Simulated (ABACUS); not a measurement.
Crystal: NiTe2 (Melonite).

```xyz
3
Lattice="3.8610 0.0000 0.0000 -1.9305 3.3437 0.0000 0.0000 0.0000 5.2970" Properties=species:S:1:pos:R:3 pbc="T T T"
Te    1.9305    1.1146    3.9727
Te    0.0000    2.2291    1.3242
Ni    0.0000    0.0000    0.0000
```

```yaml
Program: ABACUS 3.10.1
Task: single point
Functional: PBE
Potentials_or_basis: PseudoDojo NC SR 0.4.1 PBE standard
Cutoff: 1361 eV
Density_cutoff: 5442 eV
Basis: DZP LCAO (the cutoffs set its grid)
k_mesh: 8 × 8 × 5
Occupations: fermi-dirac, width 0.05 eV
Spin: collinear spin, ferromagnetic start
Starting_moments: "[0.0, 0.0, 1.0] μB"
```

On this cell: pressure 3.8 GPa; largest force 0.292 eV/Å; net moment 0.00 μB per cell; band gap on the k mesh none (metal or under the smearing width).

The same run follows on a disturbed copy (atoms moved at random, drawn with an rms of 0.05 Å):

```
Te Ni
1.0
     3.86100    0.00000    0.00000
    -1.93050    3.34372    0.00000
     0.00000    0.00000    5.29700
Te Ni
2 1
Direct
  0.67467 0.33846 0.75023
  0.32365 0.66880 0.25286
  0.98602 0.00587 0.99499
```

Problem. What changes?

Solution. The energy (extrapolated to zero smearing) moves by +6.6 meV/atom; pressure 3.8 GPa; largest force 0.637 eV/Å; net moment 0.00 μB per cell; band gap on the k mesh none (metal or under the smearing width).

Forces in eV/Å, atoms in the order of the input:
```
Te  -0.399  0.058 -0.417
Te  -0.141  0.047  0.096
Ni   0.540 -0.105  0.321
```

Stress tensor (GPa, compression positive):
```
 4.17 -0.55  0.75
-0.55  4.14 -0.05
 0.75 -0.05  3.08
```

Caveats: the atomic orbitals were generated for these runs and aren't a published set; the basis of atomic orbitals isn't converged, which shifts pressures, moduli and gaps.

Of two timed runs behind this (PBE single point; inputs of 3 atoms), the shorter took 25 s of wall time and the longer 38 s, on 4 MPI ranks of AMD EPYC 7B13 (Zen 3). Launch command: `OMP_NUM_THREADS=1 mpirun -np 4 abacus > log`. The hosts were shared with other jobs, which can slow a run.
